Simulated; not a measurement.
# Structure relaxation of RbMg

Theory: DFT PBE, scalar-relativistic, plane waves, PAW. Cutoff 420 eV, Γ-centred k mesh, Gaussian smearing, no spin polarisation in the final step.

This is the end of a relaxation of cell and atoms.

```
Rb Mg
1.0
     4.92015    0.00000    0.00000
     0.00000    2.07222   15.88909
     0.00000   -2.07222   15.88909
Rb Mg
3 3
Direct
  0.00000 0.96188 0.96188
  0.00000 0.72391 0.72391
  0.50000 0.09547 0.09547
  0.00000 0.33534 0.33534
  0.50000 0.39447 0.39447
  0.50000 0.82226 0.82226
```

Energies over the elements count from the elements' standard structures at the same level, with no empirical corrections.

What space group does it have?

Amm2 (No. 38). Conventional cell: a = 4.920 Å, b = 4.144 Å, c = 31.778 Å. Around Rb on Wyckoff site a (1 atom of the primitive cell) lie 4 Mg at 3.86 Å, 2 Rb at 4.14 Å, 2 Mg at 4.52 Å, 4 Rb at 4.91–4.92 Å and 2 Mg at 5.07 Å; Rb on Wyckoff site a (1 atom of the primitive cell) has 4 Mg at 3.98–4.10 Å and 2 Rb at 4.14 Å; Rb on Wyckoff site b (1 atom of the primitive cell) is coordinated by 2 Rb at 4.14 Å, 4 Rb at 4.91–4.92 Å and 4 Rb at 5.20 Å; Mg on Wyckoff site a (1 atom of the primitive cell) has 6 Mg at 3.10–3.24 Å.

What is its formation energy per atom?

0.20 eV/atom.

Is it a metal?

Yes, bands cross the Fermi level on the 8×10×10 mesh.

The final run used a 8×10×10 mesh on its 6-atom cell and 0.10 eV smearing. For metals, differences of a few meV/atom aren't resolved.

Cost: 2 runs of about 18 core-minutes in all, on Intel Xeon Platinum 8259CL (Skylake/Cascade Lake) (shared hosts).